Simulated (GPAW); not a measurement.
Ti3Sn, 4 atoms in the cell. Symmetry: Pm-3m, No. 221, cubic system. The conventional cell has a = 4.157 Å, b = 4.157 Å, c = 4.157 Å, α = 90.00°, β = 90.00°, γ = 90.00°. Sn (site symmetry m-3m) is surrounded by 12 Ti at 2.94 Å. Around Ti (site symmetry 4/mmm) lie 4 Sn at 2.94 Å and 8 Ti at 2.94 Å. Measurements of this composition are mostly on another form, of space group No. 194.

| Property | Result |
| --- | --- |
| Program | GPAW 26.7.0 |
| Task | equation of state |
| Functional | PBEsol |
| Potentials or basis | PAW data sets generated in the run's folder for this functional |
| Cutoff | 600 eV |
| Basis | pw |
| k mesh | 7 × 7 × 7 |
| Occupations | fermi-dirac, width 0.05 eV |
| Spin | no spin polarisation |
| Maxiter | 150 |
| Eos scales | [0.94, 0.96, 0.98, 1.0, 1.02, 1.04, 1.06] |

Potentials or basis: PAW data sets generated in the run's folder for this functional, pw.

The run is started by

```sh
$ gpaw-setup -f PBEsol Sn Ti
$ OMP_NUM_THREADS=1 python run.py
```

Hardware: 1 thread of Arm Neoverse V1, with other jobs on the host.

Estimate the wall time of this run.

Run time: 5.1 min on 1 thread of Arm Neoverse V1, on a shared host, peak memory 0.36 GiB. Counts: scf iterations 70, plane waves 2301, bands 44, k points 20.
